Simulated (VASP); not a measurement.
Crystal: MnN.

```
Mn N
1.0
     0.00000    2.11547    2.11547
     2.11547    0.00000    2.11547
     2.11547    2.11547    0.00000
Mn N
1 1
Direct
  0.00000 0.00000 0.00000
  0.75000 0.75000 0.75000
```

Measurements of this composition are mostly on another form, of space group No. 139.

Base run:

* Program: VASP 6.6.1
* Functional: PBE
* Potentials or basis: VASP PAW PBE potentials, release 64 (Mn_pv, N)
* Cutoff: 520 eV
* k mesh: 8 × 8 × 8
* Occupations: fermi-dirac, width 0.05 eV
* Spin: collinear spin, ferromagnetic start
* Starting moments: [4.0, 0.0] μB
* Hubbard terms: Mn d U = 4 eV

Its results: band gap on the k mesh none (metal or under the smearing width); pressure 55.2 GPa; net moment 3.25 μB per cell; site moments Mn +3.36; N -0.17 μB.

Q: After a change of settings the same cell gave: band gap on the k mesh none (metal or under the smearing width); pressure 89.9 GPa; net moment 4.00 μB per cell; site moments Mn +4.16; N -0.27 μB. Which change was it?
A. hubbard terms from Mn d U = 4 eV to none
B. hubbard terms from Mn d U = 4 eV to Mn d U = 2 eV
C. hubbard terms from Mn d U = 4 eV to Mn d U = 8 eV

A: C.

Caveats: the pressure on the cell as given is tens of GPa; a cell with one magnetic atom can't hold antiferromagnetic order, which such compounds often take.

Wall times with 2 atoms in the input: PBE+U single point (5 runs), 13 to 14 s each; PBE single point, 14 s. They ran on one MPI rank of Intel Xeon Platinum 8488C (Sapphire Rapids). Launch command: `mpirun -np 1 vasp_std > vasp.out`. Each time covers all that its run computed. The hosts were shared with other jobs, which can slow a run.
